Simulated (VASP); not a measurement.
Runs of VASP 6.6.1 on KFeF3. The structure is cubic, space group Pm-3m (No. 221). Conventional cell: a = 4.120 Å, b = 4.120 Å, c = 4.120 Å, α = 90.00°, β = 90.00°, γ = 90.00°. K (site symmetry m-3m) is surrounded by 12 F at 2.91 Å. Fe (site symmetry m-3m) has 6 F at 2.06 Å as nearest neighbours. Around F (site symmetry 4/mmm) lie 2 Fe at 2.06 Å. 

```csv
level,potentials or basis,U,k mesh,cutoff (eV),gap on the mesh (eV),pressure (GPa),moment (μB)
PBEsol+U,"VASP PAW PBE potentials, release 64 (K_pv, Fe, F)",Fe d U = 4.0 eV,8 × 8 × 8,500,none,-1.8,4.00
PBEsol+U,"VASP PAW PBE potentials, release 64 (K_sv, Fe, F)",Fe d U = 4.0 eV,11 × 11 × 11,520,none,(a),4.00
r2SCAN,"VASP PAW PBE potentials, release 64 (K_sv, Fe, F)",-,8 × 8 × 8,520,none,-1.7,4.00
PBEsol+U,"VASP PAW PBE potentials, release 64 (K_sv, Fe_sv, F)",Fe d U = 4.0 eV,8 × 8 × 8,600,none,(b),4.00
PBEsol+U,"VASP PAW PBE potentials, release 64 (K_sv, Fe, F)",Fe d U = 4.0 eV,8 × 8 × 8,700,none,-2.1,4.00
```

Alike in all rows: task electric field gradients; spin collinear, ferromagnetic start; cell as given; smearing fermi-dirac 0.05 eV.

Problem. Fill in the values left out.

Solution. (a) -2.0; (b) -2.4.

Caveats: the PAW data sets were made with another functional, which shifts forces and pressure a little; a cell with one magnetic atom can't hold antiferromagnetic order, which such compounds often take; semilocal functionals often make such compounds metallic where correlation or magnetic order opens a gap, which also shifts bond lengths (some runs).

A gap of «none» marks a metal or a gap under the smearing width.

The runs don't all hold the same shells in valence.

Timing: 5 timed runs behind this (inputs of 5 atoms) took 2 to 4.8 min of wall time each (median 2.5 min), on one MPI rank of Intel Xeon Platinum 8259CL (Skylake/Cascade Lake). Launch command: `mpirun -np 1 vasp_std > vasp.out`. The hosts were shared with other jobs.
